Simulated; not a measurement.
**One structure, 3 elements: Ti5Si, Ti5Sn, Ti5Pb**

Plane-wave DFT with scalar-relativistic PAW potentials, cutoff 420 eV, Γ-centred meshes chosen by cell and gap, Gaussian smearing with energies taken to zero width. Every cell was relaxed (cell and atoms) in a run of its own, within the symmetry of its start. Functional: PBE.

All members share space group R32 and the same sites; only the element on one set of sites changes (Si, Sn, Pb). Members needn't be the stable form of their composition. Energies over the elements, where given, are against the elements' standard states in the same functional (H₂, N₂, O₂ and halogens uncorrected, Hg as a solid). The first member:

Space group R32:H (No. 155). a = 5.048 Å, b = 5.048 Å, c = 13.315 Å, α = 90.00°, β = 90.00°, γ = 120.00°
| atom | site | symmetry | x | y | z |
| --- | --- | --- | --- | --- | --- |
| Ti | 6c | 3. | 0.3333 | 0.6667 | 0.8180 |
| Ti | 9d | .2 | 0.6046 | 0.0000 | 0.0000 |
| Si | 3b | 32 | 0.6667 | 0.3333 | 0.8333 |

| compound | V (Å³/atom) | a (Å) | c (Å) | energy over elements (eV/atom) |
| --- | --- | --- | --- | --- |
| Ti5Si | 16.33 | 5.048 | 13.315 | -0.295 |
| Ti5Pb | 18.48 | 5.190 | 14.258 | 0.014 |

Task: Predict the member with Sn.

Result: V (Å³/atom) 18.02, a (Å) 5.154, c (Å) 14.105, energy over elements (eV/atom) -0.159. Interpolating linearly in period between Si and Pb would give 17.76 Å³/atom (1.5 % too small), with -0.089 eV/atom over the elements. Over the whole series the volume grows at each step down the group; all are metallic on the mesh; binding against the elements weakens.

Spin-orbit coupling is left out, which matters for the bands of heavy elements. For Tl, Pb and Bi spin-orbit coupling shifts energies too.

Run times: 7 timed runs behind this took 1.4 s to 9.9 min of wall time each (median 6.6 s), on 1 to 4 threads of AMD EPYC 9R45 (Zen 5) or Intel Xeon Platinum 8375C (Ice Lake), where recorded. Launch command of the longest: `dft run input.yaml --threads 1 --pin off --max-ram 2560MiB --backend cpu --events-out ev --progress --plain --runs-dir out`. Some hosts were shared, and the program was a development build.
